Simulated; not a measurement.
Density of states of a Ti₃AlC₂ cell (a random packing of atoms, relaxed), per eV and atom, broadened by Gaussian smearing of width 0.1 eV and averaged over bins of 0.3 eV, from 8 eV under the Fermi level at most up to where the solved bands end.

Method: DFT PBE, scalar-relativistic, plane waves, PAW.

Settings: cutoff 420 eV, Γ-centred mesh 7×6×6 on the computed 12-atom cell, Gaussian smearing of 0.10 eV; no spin polarisation.

```
Ti Al C
1.0
     5.07009    0.12541    0.83131
     0.05798    5.75357    0.28427
     0.90419    0.23855    5.56392
Ti Al C
6 2 4
Cartesian
  1.9146 4.7620 0.7733
  4.4587 3.7021 1.6478
  4.6883 0.6645 2.7220
  4.8264 3.2339 4.2612
  2.0352 2.0619 2.2377
  2.0984 4.9387 3.6226
  2.1695 2.3720 5.0111
  4.4456 1.4231 5.9820
  0.9539 1.1155 3.7922
  0.9788 5.7376 5.2169
  4.9140 4.9378 5.5065
  3.9002 5.2650 4.5369
```

```
E − E_F (eV) total Ti 3d C 2p Al 3p Ti 4s
       -7.90  0.293  0.022  0.139  0.013  0.038
       -7.60  0.271  0.023  0.128  0.011  0.032
       -7.30  0.420  0.056  0.168  0.018  0.035
       -7.00  0.364  0.042  0.188  0.020  0.026
       -6.70  0.303  0.034  0.181  0.019  0.017
       -6.40  0.022  0.003  0.013  0.001  0.002
       -6.10  0.214  0.026  0.113  0.014  0.028
       -5.80  0.342  0.048  0.189  0.016  0.035
       -5.50  0.213  0.033  0.085  0.023  0.021
       -5.20  0.306  0.050  0.136  0.034  0.025
       -4.90  0.245  0.046  0.117  0.030  0.016
       -4.60  0.323  0.060  0.161  0.044  0.018
       -4.30  0.158  0.035  0.080  0.011  0.015
       -4.00  0.359  0.088  0.165  0.032  0.034
       -3.70  0.484  0.122  0.207  0.060  0.044
       -3.40  0.391  0.114  0.152  0.058  0.030
       -3.10  0.306  0.098  0.120  0.041  0.022
       -2.80  0.451  0.164  0.149  0.063  0.040
       -2.50  0.295  0.115  0.078  0.043  0.035
       -2.20  0.542  0.246  0.117  0.073  0.066
       -1.90  0.534  0.280  0.092  0.064  0.062
       -1.60  0.740  0.452  0.109  0.071  0.065
       -1.30  0.757  0.493  0.080  0.079  0.058
       -1.00  0.619  0.426  0.052  0.068  0.035
       -0.70  0.712  0.529  0.047  0.060  0.034
       -0.40  0.862  0.687  0.051  0.047  0.031
       -0.10  0.700  0.579  0.040  0.030  0.018
        0.20  0.695  0.581  0.041  0.026  0.015
        0.50  0.702  0.591  0.041  0.023  0.017
        0.80  0.702  0.598  0.037  0.024  0.013
```

The columns after the total are the largest Löwdin projections on the valence shells of the potentials, so they needn't add up, and the weight of a shell that a potential lacks goes to other orbitals. The cell has no gap on the mesh.

Cost: 2 runs of about 11 core-minutes in all (earlier runs that led there not counted), on Intel Xeon Processor @ 2.50GHz (Skylake/Cascade Lake) (shared hosts).